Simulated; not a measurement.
Runs of the program on NaNiO2. Symmetry: C2/m, No. 12, monoclinic system. The conventional cell has a = 5.330 Å, b = 2.860 Å, c = 5.590 Å, α = 90.00°, β = 110.50°, γ = 90.00°. Around Ni (site symmetry 2/m) lie 6 O at 1.95 to 2.17 Å. Na (site symmetry 2/m) has 6 O at 2.29 to 2.34 Å as nearest neighbours. O (site symmetry m) is surrounded by 3 Ni at 1.95 to 2.17 Å.

| task | level | cell | points for each segment of the path | gap on the mesh (eV) | pressure (GPa) | moment (μB) | relaxed volume (Å³/atom) |
| --- | --- | --- | --- | --- | --- | --- | --- |
| relaxation of cell and atoms | revPBE | relaxed | - | - | 0.0 | 1.00 | 10.60 |
| relaxation of cell and atoms | RPBE+D3(BJ) | relaxed | - | - | 0.0 | 1.00 | (c) |
| relaxation of cell and atoms | BLYP | relaxed | - | - | 0.0 | 1.00 | (a) |
| relaxation of cell and atoms | RPBE+D4 | relaxed | - | 0.11 | 0.0 | 1.00 | (b) |
| band structure | BLYP | as given | 14 | none | 4.2 | 1.00 | - |
| relaxation of cell and atoms | revPBE+D3(BJ) | relaxed | - | - | 0.0 | 1.00 | 9.90 |

Alike in all rows: potentials or basis built-in PAW; spin collinear, ferromagnetic start; k mesh 11 × 11 × 5; cutoff (eV) 420; smearing fermi-dirac 0.05 eV.

Q: Fill in the values left out.

A: (a) 10.59; (b) 10.33; (c) 9.05.

Caveats: a cell with one magnetic atom can't hold antiferromagnetic order, which such compounds often take; the PAW data sets come from PBE, with cores solved anew for the run's functional, which leaves a small shift of forces and pressure; the plane-wave basis is chosen anew once the cell has moved, so the energies of steps on either side of that aren't comparable (some runs); odd divisions of the mesh miss points on the zone boundary, where band edges often lie, so the gap on the mesh can be too wide (some runs); semilocal functionals often make such compounds metallic where correlation or magnetic order opens a gap, which also shifts bond lengths (some runs).

A k mesh can miss the band edges.

A gap of «none» marks a metal or a gap under the smearing width.

Runs at the PBE level aren't shown here.

Wall-clock times with 4 atoms in the input: BLYP band structure, 8.3 s; revPBE+D3(BJ) cell relaxation, 37 s; BLYP cell relaxation, 38 s; revPBE cell relaxation, 41 s; RPBE+D3(BJ) cell relaxation, 44 s; RPBE+D4 cell relaxation, 58 s. They ran on 2 threads of AMD EPYC 9R45 (Zen 5) or Intel Xeon 6975P-C (Granite Rapids). Launch command: `dft run input.yaml --threads 2 --pin off --max-ram 5632MiB --backend cpu --events-out ev --progress --plain --runs-dir out`. The times give a sense of scale, and aren't a controlled comparison. The hosts were shared with other jobs. The program was a development build.
